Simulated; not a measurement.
# SnP: energy over the lattice constants a and c, part 2 of 2

How does the energy of SnP (I4mm, No. 107; 2 atoms in the cell) change over two coordinates at once? A grid of runs gives the map.

DFT PBEsol, scalar-relativistic, plane waves, PAW. The steps go on from the part before.

## (10) Point (3.936 Å, 5.789 Å)

The input, input.yaml:

```yaml
crystal:
  lattice:
    - [-1.9678, 1.9678, 2.8946]
    - [1.9678, -1.9678, 2.8946]
    - [1.9678, 1.9678, -2.8946]
  atoms:
    - { symbol: Sn, position: [0.9941720231, 0.9941720231, 0.0] }
    - { symbol: P, position: [0.4338279769, 0.4338279769, 0.0] }
basis:
  ecutwfc: 420
kpoints:
  mp_grid: { grid: [16, 16, 16] }
hamiltonian:
  xc: pbesol
scf:
  occupations: { method: gaussian, width: 0.15 }
output:
  forces: true
  stress: true
  eigenvalues: true
  write_density: true
  write_potential: true
  elf: true
  volumetric_format: npy
```

Started as:

```console
$ dft run input.yaml --threads 1 --pin off --max-ram 2048MiB --backend cpu --events-out ev --progress --plain --runs-dir out
```

Output, cut to the lines that bear on the results:

```text
[...]
SCF converged after 7 iterations
Free energy (F): -6689.876502 eV
[...]
E sigma→0 (E₀):  -6689.872159 eV
Entropy (-TS):   -0.008685 eV (-4.343 meV/atom)
Fermi energy:    9.487399 eV
[...]
--- Forces (eV/Å), atoms counted from 1 ---
  atom   1  Sn    -0.00000000    -0.00000000    -0.46095632
  atom   2  P      0.00000000    -0.00000000     0.46095143
[...]
--- Stress (GPa, compression-positive) ---
       -5.412871       0.000000      -0.000000
        0.000000      -5.412871      -0.000000
       -0.000000       0.000000       3.457771
  P = ⅓ Tr σ = -2.4560 GPa (-24.560 kbar)
--- Band table (eV; the first three rows and the last of 349) ---
  k-point 0: bands = ["-11.9149", "-11.9072", "-11.9062", "-11.8898", "-11.8898", "-3.4051", "7.4823", "8.2920", "8.2920", "8.3091", "14.0894", "14.0894", "14.6524", "15.0830"]
[...]
```

Run time: 25 s. Hardware: 1 thread of Arm Neoverse V2, shared host; peak memory 0.5 GiB.

Axes a, b and c in the maps are those of this run's conventional cell (a, b, c = 3.936, 3.936, 5.789 Å).

Density in a lattice plane of the grid's cell (edges 3.94 and 5.79 Å, at 0.000 of the third edge), which holds Sn and P.

Ten even steps from '0' (0.03 e/Å³) to '9' (16.53 e/Å³):
```
7520000000000025
2110000000000011
0000000000000000
0000000000000000
0000000000000000
0000000000000000
0000000000000000
0000000000000000
0000000000000000
0000000000000000
0000000000000000
0000000000000000
0000000000000000
0000000000000000
0000000000000000
0000000000000000
0000000000000000
1100000000000001
6420000000000024
9731000000000137
```
Columns run along the first of these edges and rows up along the second, over one cell in 16 and 20 even steps from the bottom left corner. Atoms in the plane (fractional): Sn at (0.00, 0.99), P at (0.00, 0.43).

ELF in the same plane.

Values, 12 rows by 8 columns:
```
0.05 0.21 0.31 0.21 0.09 0.21 0.31 0.21
0.36 0.35 0.32 0.13 0.06 0.13 0.32 0.35
0.30 0.26 0.14 0.05 0.03 0.05 0.14 0.26
0.49 0.39 0.17 0.06 0.03 0.06 0.17 0.39
0.83 0.81 0.59 0.18 0.06 0.18 0.59 0.81
0.12 0.67 0.78 0.32 0.10 0.32 0.78 0.67
0.01 0.36 0.76 0.33 0.09 0.33 0.76 0.36
0.71 0.77 0.65 0.22 0.06 0.22 0.65 0.77
0.82 0.74 0.43 0.11 0.03 0.11 0.43 0.74
0.32 0.32 0.28 0.09 0.03 0.09 0.27 0.32
0.08 0.23 0.28 0.16 0.06 0.16 0.28 0.23
0.00 0.08 0.31 0.22 0.10 0.22 0.31 0.08
```
Columns run along the first of these edges and rows up along the second, over one cell in 8 and 12 even steps from the bottom left corner. Atoms in the plane (fractional): Sn at (0.00, 0.99), P at (0.00, 0.43).

Both are smooth fields of the valence electrons: close to the nuclei they are not physical.

Maxima of ELF outside the ion cores: 0.88 in the shell around P, 0.8 Å from P.

That is 29.9 meV/atom from the zero.

## (11) Grid point (3.821 Å, 5.789 Å)

Edit input.yaml of step 10 so:

```diff
@@ -2,5 +2,5 @@
   lattice:
-    - [-1.9678, 1.9678, 2.8946]
-    - [1.9678, -1.9678, 2.8946]
-    - [1.9678, 1.9678, -2.8946]
+    - [-1.9104994344, 1.9104994344, 2.8946]
+    - [1.9104994344, -1.9104994344, 2.8946]
+    - [1.9104994344, 1.9104994344, -2.8946]
   atoms:
@@ -20,5 +20 @@
   eigenvalues: true
-  write_density: true
-  write_potential: true
-  elf: true
-  volumetric_format: npy
```

Started as:

```console
$ dft run input.yaml --threads 1 --pin off --max-ram 2048MiB --backend cpu --events-out ev --progress --plain --runs-dir out
```

Output, cut to the lines that bear on the results:

```text
Warning: RAYON_NUM_THREADS=1 ignored (pool sized by the plan → 1); use --threads N
[...]
Pseudopotentials: kind: paw
Pseudopotential: Sn, paw, valence charge 14, recommended cutoff 420 eV (normal), Sn.paw
Pseudopotential: P, paw, valence charge 5, recommended cutoff 420 eV (normal), P.paw
Functional definition: PBEsol
[...]
Crystal: 2 atoms, lattice volume = 42.261 Å³
Basis set: ecut = 420 eV, 821 PW (Γ), exchange–correlation on 54×54×54 points (8 copies of the dense FFT grid, shifted against one another)
Bands: 14, of which v1, the nominal top of the filled ones, is band 10 counted from 1 (9 counted from 0)
Symmetry: 8 space group operations
Space group: I4mm (ITA 107), of the structure as read, at distance tolerance 3.5e-5 Å
k-points: 349 of 4096 (time reversal used)
[...]
SCF iter   1: F=—  HF=-6689.925616 eV  |F-HF|=—  |Δ(HF+E_count)|=         —  Δρ=4.35e-3  dr2=1.26e-2  ethr=1.77e-3  ⟨swp⟩=5.7  Hψ=29519  notcnv=0
[...]
SCF iter   7: F=-6689.920285 eV  HF=-6689.920285 eV  |F-HF|=9.64e-9  |Δ(HF+E_count)|=   5.57e-8  Δρ=5.32e-6  dr2=1.17e-8  ethr=5.26e-10  ⟨swp⟩=7.9  Hψ=26154  notcnv=0
[...]
SCF converged after 7 iterations
Free energy (F): -6689.920285 eV
[...]
E sigma→0 (E₀):  -6689.916940 eV
Entropy (-TS):   -0.006690 eV (-3.345 meV/atom)
Fermi energy:    10.437400 eV
[...]
--- Forces (eV/Å), atoms counted from 1 ---
  atom   1  Sn    -0.00000000    -0.00000000    -0.32834040
  atom   2  P      0.00000000     0.00000000     0.32833351
[...]
--- Stress (GPa, compression-positive) ---
        0.434312      -0.000000       0.000000
       -0.000000       0.434312      -0.000000
        0.000000      -0.000000       4.982900
  P = ⅓ Tr σ = 1.9505 GPa (19.505 kbar)
--- Band table (eV; the first three rows and the last of 349) ---
  k-point 0: bands = ["-11.0737", "-11.0631", "-11.0597", "-11.0413", "-11.0413", "-3.0110", "8.8354", "8.9808", "8.9808", "9.3103", "15.1650", "15.2227", "15.2227", "15.7522"]
[...]
```

Run time: 17 s. Hardware: 1 thread of Arm Neoverse V2, shared host; peak memory 0.5 GiB.

On the map this point reads 8.0 meV/atom.

## (12) Grid point (3.821 Å, 6.086 Å)

Edit input.yaml of step 11 so:

```diff
@@ -2,5 +2,5 @@
   lattice:
-    - [-1.9104994344, 1.9104994344, 2.8946]
-    - [1.9104994344, -1.9104994344, 2.8946]
-    - [1.9104994344, 1.9104994344, -2.8946]
+    - [-1.9104994344, 1.9104994344, 3.04305]
+    - [1.9104994344, -1.9104994344, 3.04305]
+    - [1.9104994344, 1.9104994344, -3.04305]
   atoms:
```

Started as:

```console
$ dft run input.yaml --threads 1 --pin off --max-ram 2048MiB --backend cpu --events-out ev --progress --plain --runs-dir out
```

Output, cut to the lines that bear on the results:

```text
[...]
SCF converged after 7 iterations
Free energy (F): -6689.922887 eV
[...]
E sigma→0 (E₀):  -6689.919913 eV
Entropy (-TS):   -0.005948 eV (-2.974 meV/atom)
Fermi energy:    9.738632 eV
[...]
--- Forces (eV/Å), atoms counted from 1 ---
  atom   1  Sn    -0.00000000     0.00000000     0.23806645
  atom   2  P      0.00000000     0.00000000    -0.23806919
[...]
--- Stress (GPa, compression-positive) ---
       -0.338751       0.000000      -0.000000
        0.000000      -0.338751      -0.000000
       -0.000000       0.000000      -3.786006
  P = ⅓ Tr σ = -1.4878 GPa (-14.878 kbar)
--- Band table (eV; the first three rows and the last of 349) ---
  k-point 0: bands = ["-11.7825", "-11.7734", "-11.7641", "-11.7513", "-11.7513", "-3.3713", "7.7826", "8.1458", "8.1458", "8.8875", "13.3900", "14.7055", "14.7055", "14.8420"]
[...]
```

It took 18 s on 1 thread of Arm Neoverse V2, shared host; peak memory 0.52 GiB.

On the map this point reads 6.7 meV/atom.

## (13) Energy over the grid

25 points were computed. Energies in meV/atom, from the relaxed crystal:

| lattice constant c (Å) ↓, lattice constant a (and b) (Å) → | 3.706 | 3.764 | 3.821 | 3.878 | 3.936 |
| --- | --- | --- | --- | --- | --- |
| 6.234 | 51.6 | 29.5 | 24.5 | 34.1 | 55.9 |
| 6.086 | 36.5 | 13.0 | 6.7 | 15.0 | 35.5 |
| 5.938 | 32.5 | 7.7 | 0.0 | 6.8 | 25.7 |
| 5.789 | 43.7 | 17.3 | 8.0 | 13.0 | 29.9 |
| 5.641 | 75.2 | 46.8 | 35.3 | 37.7 | 51.4 |

The largest force on an atom (eV/Å) at each point:

| lattice constant c (Å) ↓, lattice constant a (and b) (Å) → | 3.706 | 3.764 | 3.821 | 3.878 | 3.936 |
| --- | --- | --- | --- | --- | --- |
| 6.234 | 0.50 | 0.45 | 0.41 | 0.37 | 0.34 |
| 6.086 | 0.35 | 0.29 | 0.24 | 0.20 | 0.16 |
| 5.938 | 0.12 | 0.06 | 0.00 | 0.05 | 0.10 |
| 5.789 | 0.18 | 0.26 | 0.33 | 0.39 | 0.46 |
| 5.641 | 0.59 | 0.69 | 0.78 | 0.88 | 0.97 |

## (14) Summary of results

This closing draws on all 2 parts.

| quantity | value |
| --- | --- |
| lowest point | (3.821 Å, 5.938 Å), 0.0 meV/atom |
| highest computed point | (3.706 Å, 5.641 Å), 75.2 meV/atom above the lowest |
| largest force on an atom (eV/Å) | 0.00 at (3.821 Å, 5.938 Å) to 0.97 at (3.936 Å, 5.641 Å); 0.00 at the lowest point |
| time for all points | 8 min on 1 thread, shared host |
| step 3, run with symmetry.detect false, ecutwfc 29.4 Ry (against step 2) | +0.6 meV/atom |

What this shows: The lowest computed point is at (3.821 Å, 5.938 Å), which is the relaxed crystal itself. The grid shows no other well, apart from its symmetry copies. The highest computed point, (3.706 Å, 5.641 Å), lies 75.2 meV/atom above the lowest. Round the minimum the two coordinates are nearly uncoupled. With the other coordinates free, the energies away from the reference would be the same or lower.
